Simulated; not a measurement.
**CdF2 in 9 trial structures**

CdF2 was placed in 9 structures, taken from a database of computed structures, borrowed from other compounds or built from prototypes, and relaxed with PBEsol and then r2SCAN+rVV10 in a plane-wave code, symmetry kept. Energies are static, from a final single point; gaps are the least over its mesh and special points. Computed values for non-magnetic cells; some structures come from databases, others from prototypes and may be hypothetical.

```json
{"start": "anatase", "ends in": "I4_1/amd", "volume (Å³/atom)": "17.07", "energy, r2SCAN+rVV10 (meV/atom)": "120", "gap, r2SCAN+rVV10 (eV)": "3.77", "shaken (PBEsol)": "returns (12 atoms)"}
{"start": "MoS2 type (No. 187)", "ends in": "P-6m2", "volume (Å³/atom)": "16.51", "energy, r2SCAN+rVV10 (meV/atom)": "368", "gap, r2SCAN+rVV10 (eV)": "3.11", "shaken (PBEsol)": "returns (6 atoms)"}
{"start": "MoS2 type (No. 164)", "ends in": "P6_3/mmc", "volume (Å³/atom)": "13.71", "energy, r2SCAN+rVV10 (meV/atom)": "323", "gap, r2SCAN+rVV10 (eV)": "2.60", "shaken (PBEsol)": "returns (6 atoms)"}
{"start": "database cell Fm-3m (3 atoms)", "ends in": "Fm-3m", "volume (Å³/atom)": "12.87", "energy, r2SCAN+rVV10 (meV/atom)": "0", "gap, r2SCAN+rVV10 (eV)": "3.77", "shaken (PBEsol)": "returns (6 atoms)"}
{"start": "fluorite", "ends in": "Fm-3m", "volume (Å³/atom)": "12.87", "energy, r2SCAN+rVV10 (meV/atom)": "0", "gap, r2SCAN+rVV10 (eV)": "3.77", "shaken (PBEsol)": "returns (12 atoms)"}
{"start": "ZrS2 type (No. 164)", "ends in": "P-3m1", "volume (Å³/atom)": "13.91", "energy, r2SCAN+rVV10 (meV/atom)": "140", "gap, r2SCAN+rVV10 (eV)": "3.55", "shaken (PBEsol)": "returns (6 atoms)"}
{"start": "MgF2 type (No. 58)", "ends in": "P4_2/mnm", "volume (Å³/atom)": "15.06", "energy, r2SCAN+rVV10 (meV/atom)": "68", "gap, r2SCAN+rVV10 (eV)": "3.50", "shaken (PBEsol)": "returns (6 atoms)"}
{"start": "SnS2 type (No. 186)", "ends in": "P6_3mc", "volume (Å³/atom)": "12.93", "energy, r2SCAN+rVV10 (meV/atom)": "79", "gap, r2SCAN+rVV10 (eV)": "3.46", "shaken (PBEsol)": "returns (6 atoms)"}
{"start": "database cell Pnma (12 atoms)", "ends in": "Pnma", "volume (Å³/atom)": "11.76", "energy, r2SCAN+rVV10 (meV/atom)": "15", "gap, r2SCAN+rVV10 (eV)": "3.78", "shaken (PBEsol)": "not tested"}
```
Energies count from the lowest cell; the last column tells what a randomly displaced small cell does when relaxed without symmetry, which tests only the distortions that fit it.

Of the symmetric cells the lowest is the one started from fluorite, which ends in Fm-3m (No. 225), 15 meV an atom below the next (database cell Pnma (12 atoms)). Other structures, not tried here, could lie lower.

The start from database cell Fm-3m (3 atoms) relaxes into the same structure as fluorite.

The cells in order of energy (the first three):
- fluorite: Fm-3m, 12.87 Å³ an atom. Around Cd lie 8 F at 2.32 Å; around F lie 4 Cd at 2.32 Å.
- database cell Pnma (12 atoms): Pnma, 11.76 Å³ an atom. Cd is surrounded by 9 F at 2.24–2.71 Å; F is surrounded by 4 Cd at 2.24–2.31 Å; F is surrounded by 5 Cd at 2.32–2.71 Å.
- MgF2 type (No. 58): P4_2/mnm, 15.06 Å³ an atom. Around Cd lie 6 F at 2.20–2.24 Å; around F lie 3 Cd at 2.20–2.24 Å.

The lowest symmetric cell:
```
Cd F
1.0
     0.00000    2.68292    2.68292
     2.68292    0.00000    2.68292
     2.68292    2.68292    0.00000
Cd F
1 2
Direct
  0.00000 0.00000 0.00000
  0.25000 0.25000 0.25000
  0.75000 0.75000 0.75000
```

Spin-orbit coupling is left out.

Wall time of the runs with 3 to 12 atoms in the input: r2SCAN+rVV10 single point (9 runs), 3.2 to 58 s each on 2 to 4 threads; r2SCAN+rVV10 relaxation (9 runs), 6 s to 3.5 min each on 2 to 4 threads; PBEsol relaxation (17 runs), 2.3 s to 4.3 min each on 2 to 4 threads, plus one NVIDIA H100 GPU for 2 of the runs. They ran on 2 to 4 threads of various AMD EPYC, Arm Neoverse and Intel Xeon processors, plus one NVIDIA H100 GPU for 2 of the runs. The times give a sense of scale, and aren't a controlled comparison. The hosts were shared, and the program was a development build.
